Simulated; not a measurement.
CuO (Tenorite):

```
Cu O
1.0
     2.34465   -1.71340    0.00000
     2.34465    1.71340    0.00000
    -0.86055    0.00000    5.05944
Cu O
2 2
Direct
  0.49680 0.00320 0.50000
  0.00320 0.49680 0.00000
  0.40560 0.57140 0.75370
  0.57140 0.40560 0.25370
```

Base run:

```yaml
Program: an electronic-structure code
Functional: LDA
Potentials_or_basis: all-electron LAPW, scalar-relativistic
Cutoff: 426 eV
Density_cutoff: 1705 eV
Basis_error_allowed: 0.002 eV/atom
k_mesh: 10 × 10 × 5
Occupations: fermi-dirac, width 0.05 eV
Spin: no spin polarisation
```

Its results: pressure -9.4 GPa; largest force 0.792 eV/Å.

Q: After a change of settings the same cell gave: pressure -1.4 GPa; largest force 0.740 eV/Å. Which change was it?
A. functional from LDA to PBEsol; potentials or basis from all-electron LAPW, scalar-relativistic to all-electron LAPW, inner shells corrected to Dirac's equation
B. functional from LDA to PBEsol; potentials or basis from all-electron LAPW, scalar-relativistic to all-electron LAPW, non-relativistic
C. functional from LDA to PBEsol; hubbard terms from none to Cu d U = 6 eV
D. functional from LDA to r2SCAN

A: D.

Caveats: the run has no spin polarisation.

Not every run made on this cell is shown here.

Run times: 11 timed runs behind this (inputs of 4 atoms) took 74 s to 2.4 min of wall time each (median 82 s), on 2 threads of various AMD EPYC, Arm Neoverse and Intel Xeon processors. The hosts were shared with other jobs. The program was a development build.
